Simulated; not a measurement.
# NbIr under changes of volume

One of the cells (15.684 Å³/atom); the others are scaled copies at fixed shape and fractional positions:

```
Ir Nb
1.0
     2.85035    0.00000    0.00000
     0.00000    2.85035    0.00000
     0.00000    0.00000    3.86100
Ir Nb
1 1
Cartesian
  0.0000 0.0000 0.0000
  1.4252 1.4252 1.9305
```

- Program: an electronic-structure code
- Functional: HSE06
- Potentials or basis: built-in PAW
- Cutoff: 420 eV (not typed: the program's choice for these potentials)
- k mesh: 6 × 6 × 4
- Occupations: fermi-dirac, width 0.05 eV
- Spin: no spin polarisation

```csv
volume (Å³/atom),energy over the lowest point (meV/atom),pressure (GPa)
14.743,56.41,20.4
15.057,?,?
15.371,5.55,6.0
15.684,0.00,-0.2
15.998,5.85,-5.7
16.312,21.93,-10.6
16.625,47.16,-15.0
```

What does the run at 15.057 Å³/atom give?

Energy over the lowest point 23.88 meV/atom; pressure 12.8 GPa.

Worked out: A Birch-Murnaghan fit of order 3 (a polynomial in V^(-2/3)) to the other rows has its minimum at 15.67 Å³/atom with B0 = V·E''(V) = 292 GPa and B' = 4.4 at fixed shape and positions, which overstates the stiffness. It gives 23.87 meV/atom at 15.057 Å³/atom, against the run's 23.88, and -dE/dV = 12.8 GPa, against 12.8.

Energies are extrapolated to zero smearing.

Caveats: all runs use coarse meshes; the PAW data sets come from PBE, with cores solved anew for the run's functional, which leaves a small shift of forces and pressure; the thresholds are loose for stress.

Run times: 7 timed runs behind this (HSE06 single point; inputs of 2 atoms) took 12 to 23 s of wall time each (median 14 s), on one NVIDIA H100 GPU, with 2 threads of AMD EPYC 7R13 (Zen 3). The hosts were shared, and the program was a development build.
